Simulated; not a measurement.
The system is MnSe.

```
Se Mn
1.0
     0.00000    2.91000    2.91000
     2.91000    0.00000    2.91000
     2.91000    2.91000    0.00000
Se Mn
1 1
Cartesian
  4.3650 4.3650 4.3650
  0.0000 0.0000 0.0000
```

Alike in all runs: program unnamed; functional PBE; potentials or basis built-in PAW; cutoff 420 eV (not typed: the program's choice for these potentials); k mesh 8 × 8 × 8; occupations fermi-dirac, width 0.05 eV.

The same cell was started in several ways:

| start | free energy over the lowest (meV/atom) | net moment (μB) | site or absolute moments (μB) | gap |
| --- | --- | --- | --- | --- |
| collinear spin, random start of up to 0.34 μB | 0.0 | 4.89 | Se +0.09; Mn +4.20 | none (metal or under the smearing width) |
| no spin polarisation | 844.6 | - | - | none (metal or under the smearing width) |
| collinear spin, ferromagnetic start of up to 4 μB | 0.0 | 4.89 | Se +0.09; Mn +4.20 | none (metal or under the smearing width) |

Allowing spin polarisation gains 845 meV/atom. A still lower state may exist.

Caveats: semilocal functionals often make such compounds metallic where correlation or magnetic order opens a gap, which also shifts bond lengths; a cell with one magnetic atom can't hold antiferromagnetic order, which such compounds often take (some runs).

Time and hardware: 3 timed runs behind this (PBE single point; inputs of 2 atoms) took 1.6 to 7 s of wall time each, on 2 threads of AMD EPYC 7R43 (Zen 3). Launch command: `dft run input.yaml --threads 2 --pin off --max-ram 5632MiB --backend cpu --events-out ev --progress --plain --runs-dir out`. The hosts were shared, and the program was a development build.
